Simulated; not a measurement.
NaCuTe, a database entry at a rescaled volume

```
Cu Na Te
1.0
     4.34205    0.00000    0.00000
     0.00000    4.34205    0.00000
     0.00000    0.00000    7.04840
Cu Na Te
2 2 2
Cartesian
  3.2565 1.0855 3.5242
  1.0855 3.2565 3.5242
  1.0855 1.0855 1.1700
  3.2565 3.2565 5.8784
  1.0855 1.0855 5.0960
  3.2565 3.2565 1.9524
```

Method: r2SCAN, no spin polarisation; PAW, plane waves to 500 eV, 6×6×4 Γ-centred mesh, fermi-dirac occupations (width 0.0176 eV), atoms fixed.

Q: What is the formation energy?

A: -0.58 eV an atom against the elements' usual phases (free molecules for gases, crystals otherwise, with no correction for O₂ or N₂), so it is bound against them; other compounds may still compete. Relaxing would lower it.

Q: Which element gives electrons and which takes them?

A: Bader charges in e: Na +0.84, Cu +0.18, Te -1.02. In the mean Na gives up most and Te takes most.

Q: Metal or insulator? Give the gap.

A: The gap is 1.27 eV, direct at the points sampled.

Q: Describe some of the short contacts.

A: Cu–Te at 2.68 Å: least valence density 0.32 e/Å³ and ELF 0.30 there. Cu–Cu at 3.07 Å: least valence density 0.13 e/Å³ and ELF 0.17 there. Na–Te at 3.12 Å: least valence density 0.08 e/Å³ and ELF 0.03 there, a closed-shell (ionic or weak) contact. Both are smooth PAW fields, read partly inside the augmentation spheres.

Q: What does the stress say?

A: The pressure is 0.6 GPa (compression positive), so with the atoms held at these fractions the cell would first expand.

Q: Which atom feels the largest force, and which way?

A: The largest is on Na3 (and as large on other atoms): 0.11 eV/Å, components (0.00, 0.00, 0.11). It makes 180° with the line to a nearest neighbour, Te5 at 3.12 Å, pointing away from it.

Origin: a database entry at a rescaled volume. Caveats: no spin-orbit coupling, which can shift this gap by tenths of an eV.

The run behind this (6 atoms in its input) took 59 s of wall time on one thread (processor not recorded). The program was a development build.
